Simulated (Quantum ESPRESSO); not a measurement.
# Fe (P-1) in Quantum ESPRESSO: reference runs

Aim: a first look at Fe with PBEsol, on the cell as given and on a disturbed one.

All numbers are computed with Quantum ESPRESSO 7.5; they aren't measurements. Logs are shortened: lines on timing, memory, paths and dates and some standing lists are left out, and cuts for length are marked.

### 1 The crystal as given

The typed cell holds 2 atoms: a = 2.415 Å, b = 2.647 Å, c = 4.273 Å, α = 89.96°, β = 89.90°, γ = 63.01°.

This isn't the form of Fe at room conditions, which is bcc.

### 2 Single point, PBEsol, collinear spin, ferromagnetic start

File pw.in:

```
&CONTROL
  calculation = 'scf'
  prefix = 'pwscf'
  outdir = './tmp'
  pseudo_dir = './pseudo'
  tprnfor = .true.
  tstress = .true.
  disk_io = 'low'
/
&SYSTEM
  ibrav = 0
  celldm(1) = 8
  nat = 2
  ntyp = 1
  ecutwfc = 56
  ecutrho = 448
  nbnd = 27
  occupations = 'smearing'
  smearing = 'fd'
  degauss = 0.00367493
  nspin = 2
  starting_magnetization(1) = 0.1875
/
&ELECTRONS
  conv_thr = 4d-10
  electron_maxstep = 120
  mixing_beta = 0.3
/
ATOMIC_SPECIES
Fe    55.8450 fe_pbesol_v1.5.uspp.F.UPF
CELL_PARAMETERS alat
  0.5705492989481   0.0000000000000   0.0000000000000
  0.2837556202227   0.5571559879901   0.0000000000000
  0.0017143831382  -0.0000380197070   1.0093704590491
ATOMIC_POSITIONS crystal
Fe     0.1369953700    0.2294846600    0.2499991000
Fe     0.8630046300    0.7705153400    0.7500009000
K_POINTS automatic
12 11 6 0 0 0
```

File pp_density.in:

```
&INPUTPP
  prefix = 'pwscf'
  outdir = './tmp'
  filplot = 'density.dat'
  plot_num = 0
/
&PLOT
  nfile = 1
  filepp(1) = 'density.dat'
  iflag = 3
  output_format = 6
  fileout = 'density.cube'
/
```

File pp_potential.in:

```
&INPUTPP
  prefix = 'pwscf'
  outdir = './tmp'
  filplot = 'potential.dat'
  plot_num = 11
/
&PLOT
  nfile = 1
  filepp(1) = 'potential.dat'
  iflag = 3
  output_format = 6
  fileout = 'potential.cube'
/
```

File pp_spin.in:

```
&INPUTPP
  prefix = 'pwscf'
  outdir = './tmp'
  filplot = 'spin.dat'
  plot_num = 6
/
&PLOT
  nfile = 1
  filepp(1) = 'spin.dat'
  iflag = 3
  output_format = 6
  fileout = 'spin.cube'
/
```

Potentials or basis: GBRV 1.5 PBEsol.

Launch:

```bash
OMP_NUM_THREADS=1 mpirun -n 2 pw.x -nk 2 -in pw.in > pw.out
OMP_NUM_THREADS=1 mpirun -n 1 pp.x -in pp_density.in > pp_density.out
OMP_NUM_THREADS=1 mpirun -n 1 pp.x -in pp_potential.in > pp_potential.out
OMP_NUM_THREADS=1 mpirun -n 1 pp.x -in pp_spin.in > pp_spin.out
```

pw.out:

```text
This program is part of the open-source Quantum ESPRESSO suite
     for quantum simulation of materials; please cite
[... 6 lines left out ...]
     using ibrav=0 with symmetry is DISCOURAGED, use correct ibrav instead

     K-points division:     npool     =       2
     Subspace diagonalization in iterative solution of the eigenvalue problem:
     a serial algorithm will be used

     G-vector sticks info
     --------------------
     sticks:   dense  smooth     PW     G-vecs:    dense   smooth      PW
     Sum         723     359    123                26283     9293    1829

     Using Slab Decomposition

     bravais-lattice index     =            0
     lattice parameter (alat)  =       8.0000  a.u.
     unit-cell volume          =     164.2822 (a.u.)^3
     number of atoms/cell      =            2
     number of atomic types    =            1
     number of electrons       =        32.00
     number of Kohn-Sham states=           27
     kinetic-energy cutoff     =      56.0000  Ry
     charge density cutoff     =     448.0000  Ry
     scf convergence threshold =      4.0E-10
     mixing beta               =       0.3000
     number of iterations used =            8  plain     mixing
     Exchange-correlation= SLA  PW   PSX  PSC
                           (   1   4  10   8   0   0   0)

     celldm(1)=   8.000000  celldm(2)=   0.000000  celldm(3)=   0.000000
     celldm(4)=   0.000000  celldm(5)=   0.000000  celldm(6)=   0.000000

     crystal axes: (cart. coord. in units of alat)
               a(1) = (   0.570549   0.000000   0.000000 )
               a(2) = (   0.283756   0.557156   0.000000 )
               a(3) = (   0.001714  -0.000038   1.009370 )

     reciprocal axes: (cart. coord. in units 2 pi/alat)
               b(1) = (  1.752697 -0.892636 -0.003011 )
               b(2) = ( -0.000000  1.794829  0.000068 )
               b(3) = (  0.000000  0.000000  0.990717 )

     PseudoPot. # 1 for Fe read from file:
     fe_pbesol_v1.5.uspp.F.UPF
     Pseudo is Ultrasoft + core correction, Zval = 16.0
     Generated by new atomic code, or converted to UPF format
     Using radial grid of  861 points,  6 beta functions with:
                l(1) =   0
                l(2) =   0
                l(3) =   1
                l(4) =   1
                l(5) =   2
                l(6) =   2
     Q(r) pseudized with  8 coefficients,  rinner =    1.000   1.000   1.000
                                                       1.000   1.000

     atomic species   valence    mass     pseudopotential
     Fe               16.00    55.84500     Fe( 1.00)

     Starting magnetic structure
     atomic species   magnetization
     Fe              0.188

      2 Sym. Ops., with inversion, found

   Cartesian axes

     site n.     atom                  positions (alat units)
         1        Fe     tau(   1) = (   0.1437088   0.1278492   0.2523417  )
         2        Fe     tau(   2) = (   0.7123105   0.4292687   0.7570288  )

     number of k points=   398  Fermi-Dirac smearing, width (Ry)=  0.0037

     Number of k-points >= 100: set verbosity='high' to print them.

     Dense  grid:    26283 G-vectors     FFT dimensions: (  32,  36,  60)

     Smooth grid:     9293 G-vectors     FFT dimensions: (  24,  24,  40)

     Check: negative core charge=   -0.000041
     Generating pointlists ...
     new r_m :   0.2354 (alat units)  1.8828 (a.u.) for type    1

     Initial potential from superposition of free atoms

     starting charge      30.0000, renormalised to      32.0000
     Starting wfcs are   26 randomized atomic wfcs +    1 random wfcs

     Self-consistent Calculation

     iteration #  1     ecut=    56.00 Ry     beta= 0.30
     Davidson diagonalization with overlap
     ethr =  1.00E-02,  avg # of iterations =  4.7

     total energy              =    -499.22775142 Ry
     estimated scf accuracy    <       5.27924017 Ry

     total magnetization       =     3.34 Bohr mag/cell
     absolute magnetization    =     3.39 Bohr mag/cell

     iteration #  2     ecut=    56.00 Ry     beta= 0.30
     Davidson diagonalization with overlap
     ethr =  1.00E-02,  avg # of iterations =  2.0

     total energy              =    -500.32895128 Ry
     estimated scf accuracy    <       0.18667687 Ry

     total magnetization       =     5.10 Bohr mag/cell
     absolute magnetization    =     5.17 Bohr mag/cell

     iteration #  3     ecut=    56.00 Ry     beta= 0.30
     Davidson diagonalization with overlap
     ethr =  5.83E-04,  avg # of iterations =  1.4

     total energy              =    -500.36120042 Ry
     estimated scf accuracy    <       0.00798153 Ry

     total magnetization       =     5.08 Bohr mag/cell
     absolute magnetization    =     5.16 Bohr mag/cell

     iteration #  4     ecut=    56.00 Ry     beta= 0.30
     Davidson diagonalization with overlap
     ethr =  2.49E-05,  avg # of iterations =  3.1

     total energy              =    -500.36348329 Ry
     estimated scf accuracy    <       0.00198133 Ry

     total magnetization       =     5.09 Bohr mag/cell
     absolute magnetization    =     5.21 Bohr mag/cell

     iteration #  5     ecut=    56.00 Ry     beta= 0.30
     Davidson diagonalization with overlap
     ethr =  6.19E-06,  avg # of iterations =  1.8

     total energy              =    -500.36402148 Ry
     estimated scf accuracy    <       0.00018729 Ry

     total magnetization       =     5.10 Bohr mag/cell
     absolute magnetization    =     5.26 Bohr mag/cell

     iteration #  6     ecut=    56.00 Ry     beta= 0.30
     Davidson diagonalization with overlap
     ethr =  5.85E-07,  avg # of iterations =  2.2

     total energy              =    -500.36411165 Ry
     estimated scf accuracy    <       0.00005851 Ry

     total magnetization       =     5.12 Bohr mag/cell
     absolute magnetization    =     5.30 Bohr mag/cell

     iteration #  7     ecut=    56.00 Ry     beta= 0.30
     Davidson diagonalization with overlap
     ethr =  1.83E-07,  avg # of iterations =  1.3

     total energy              =    -500.36413318 Ry
     estimated scf accuracy    <       0.00002247 Ry

     total magnetization       =     5.12 Bohr mag/cell
     absolute magnetization    =     5.31 Bohr mag/cell

     iteration #  8     ecut=    56.00 Ry     beta= 0.30
     Davidson diagonalization with overlap
     ethr =  7.02E-08,  avg # of iterations =  1.9

     total energy              =    -500.36414287 Ry
     estimated scf accuracy    <       0.00000384 Ry

     total magnetization       =     5.13 Bohr mag/cell
     absolute magnetization    =     5.32 Bohr mag/cell

     iteration #  9     ecut=    56.00 Ry     beta= 0.30
     Davidson diagonalization with overlap
     ethr =  1.20E-08,  avg # of iterations =  1.3

     total energy              =    -500.36414389 Ry
     estimated scf accuracy    <       0.00000121 Ry

     total magnetization       =     5.14 Bohr mag/cell
     absolute magnetization    =     5.33 Bohr mag/cell

     iteration # 10     ecut=    56.00 Ry     beta= 0.30
     Davidson diagonalization with overlap
     ethr =  3.80E-09,  avg # of iterations =  1.5

     total energy              =    -500.36414446 Ry
     estimated scf accuracy    <       0.00000017 Ry

     total magnetization       =     5.14 Bohr mag/cell
     absolute magnetization    =     5.33 Bohr mag/cell

     iteration # 11     ecut=    56.00 Ry     beta= 0.30
     Davidson diagonalization with overlap
     ethr =  5.31E-10,  avg # of iterations =  1.5

     total energy              =    -500.36414452 Ry
     estimated scf accuracy    <       0.00000001 Ry

     total magnetization       =     5.14 Bohr mag/cell
     absolute magnetization    =     5.33 Bohr mag/cell

     iteration # 12     ecut=    56.00 Ry     beta= 0.30
     Davidson diagonalization with overlap
     ethr =  4.56E-11,  avg # of iterations =  1.5

     Magnetic moment per site  (integrated on atomic sphere of radius R)
     atom   1 (R=0.235)  charge= 14.2377  magn=  2.5869
     atom   2 (R=0.235)  charge= 14.2377  magn=  2.5869

     End of self-consistent calculation

     Number of k-points >= 100: set verbosity='high' to print the bands.

     the Fermi energy is    16.8194 ev

!    total energy              =    -500.36414454 Ry
     estimated scf accuracy    <          2.7E-10 Ry
     smearing contrib. (-TS)   =      -0.00122923 Ry
     internal energy E=F+TS    =    -500.36291531 Ry

     The total energy is F=E-TS. E is the sum of the following terms:
     one-electron contribution =    -240.19765337 Ry
     hartree contribution      =     137.54154283 Ry
     xc contribution           =     -57.84410382 Ry
     ewald contribution        =    -339.86270095 Ry

     total magnetization       =     5.14 Bohr mag/cell
     absolute magnetization    =     5.33 Bohr mag/cell

     convergence has been achieved in  12 iterations

     Forces acting on atoms (cartesian axes, Ry/au):

     atom    1 type  1   force =     0.00094506   -0.00382768    0.00000232
     atom    2 type  1   force =    -0.00094506    0.00382768   -0.00000232

     Total force =     0.005576     Total SCF correction =     0.000007

     Computing stress (Cartesian axis) and pressure

          total   stress  (Ry/bohr**3)                   (kbar)     P=     -103.70
  -0.00070323  -0.00002152   0.00000395         -103.45       -3.17        0.58
  -0.00002152  -0.00075674  -0.00000029           -3.17     -111.32       -0.04
   0.00000395  -0.00000029  -0.00065479            0.58       -0.04      -96.32

=------------------------------------------------------------------------------=
   JOB DONE.
=------------------------------------------------------------------------------=
```

Wall time 2.9 min (2 MPI ranks of Arm Neoverse V2, shared host); peak memory 0.58 GiB.

Results:

```yaml
Free_energy: -6807.8010 eV
Pressure: -10.4 GPa
Largest_force: 0.101 eV/Å
Band_gap_on_the_k_mesh: none (metal or under the smearing width)
Net_moment: 5.14 μB per cell
Absolute_moment: 5.33 μB per cell
Site_moments: Fe +2.59 μB
Valence_electrons_inside_the_program's_atomic_spheres: Fe 14.24
```

Forces on the atoms (eV/Å):
```
Fe   0.024 -0.098  0.000
Fe  -0.024  0.098  0.000
```

Stress tensor (GPa, compression positive):
```
-10.34  -0.32   0.06
 -0.32 -11.13   0.00
  0.06   0.00  -9.63
```

### 3 Single point, PBEsol, collinear spin, ferromagnetic start (atoms moved at random, drawn with an rms of 0.05 Å)

File pw.in:

```
&CONTROL
  calculation = 'scf'
  prefix = 'pwscf'
  outdir = './tmp'
  pseudo_dir = './pseudo'
  tprnfor = .true.
  tstress = .true.
  disk_io = 'nowf'
/
&SYSTEM
  ibrav = 0
  nat = 2
  ntyp = 1
  ecutwfc = 56
  ecutrho = 448
  nbnd = 27
  occupations = 'smearing'
  smearing = 'fd'
  degauss = 0.00367493
  nspin = 2
  starting_magnetization(1) = 0.1875
/
&ELECTRONS
  conv_thr = 4d-10
  electron_maxstep = 120
  mixing_beta = 0.3
/
ATOMIC_SPECIES
Fe    55.8450 fe_pbesol_v1.5.uspp.F.UPF
CELL_PARAMETERS angstrom
   2.4153734936    0.0000000000    0.0000000000
   1.2012560615    2.3586740141    0.0000000000
   0.0072576999   -0.0001609533    4.2730867543
ATOMIC_POSITIONS crystal
Fe     0.1312390000    0.2390020000    0.2547660000
Fe     0.8613740000    0.8043190000    0.7490470000
K_POINTS automatic
12 11 6 0 0 0
```

Potentials or basis: GBRV 1.5 PBEsol.

Launch:

```bash
OMP_NUM_THREADS=1 mpirun -n 2 pw.x -nk 2 -in pw.in > pw.out
```

Run time: 3.3 min. Hardware: 2 MPI ranks of Arm Neoverse V2, shared host; peak memory 0.56 GiB.

Results (log left out):

```
Free energy                                           : -6807.8008 eV
Pressure                                              : -10.4 GPa
Largest force                                         : 0.222 eV/Å
Band gap on the k mesh                                : none (metal or under the smearing width)
Net moment                                            : 5.15 μB per cell
Absolute moment                                       : 5.33 μB per cell
Site moments                                          : Fe +2.59 μB
Valence electrons inside the program's atomic spheres : Fe 14.24
```

Forces on the atoms (eV/Å):
```
Fe  -0.055  0.039 -0.212
Fe   0.055 -0.039  0.212
```

Stress tensor (GPa, compression positive):
```
-10.31   0.65   0.09
  0.65 -10.97  -0.10
  0.09  -0.10  -9.86
```

Levels at points of the mesh, in eV from the Fermi level:
Spin up:
```
             k point  band 16  band 17  band 18  band 19  band 20  band 21
  (0.00, 0.00, 0.00)    -1.75    -1.31    -0.96    -0.56    -0.56     5.50
 (0.00, 0.00, -0.50)    -2.02    -1.36    -1.27    -0.89    -0.87    12.93
 (-0.50, 0.00, 0.00)    -0.68    -0.46    -0.44     1.30     4.07     8.60
(-0.50, 0.00, -0.50)    -1.12    -0.33    -0.32     2.12     2.23     6.99
```
Spin down:
| k point | band 12 | band 13 | band 14 | band 15 | band 16 | band 17 |
| --- | --- | --- | --- | --- | --- | --- |
| (0.00, 0.00, 0.00) | -0.66 | -0.28 | 0.32 | 0.48 | 0.91 | 1.01 |
| (0.00, 0.00, -0.50) | -0.84 | -0.49 | -0.41 | 0.71 | 0.72 | 1.40 |
| (-0.50, 0.00, 0.00) | -0.77 | -0.20 | 0.35 | 0.46 | 2.24 | 2.30 |
| (-0.50, 0.00, -0.50) | -1.48 | 0.63 | 0.71 | 1.17 | 1.22 | 2.38 |
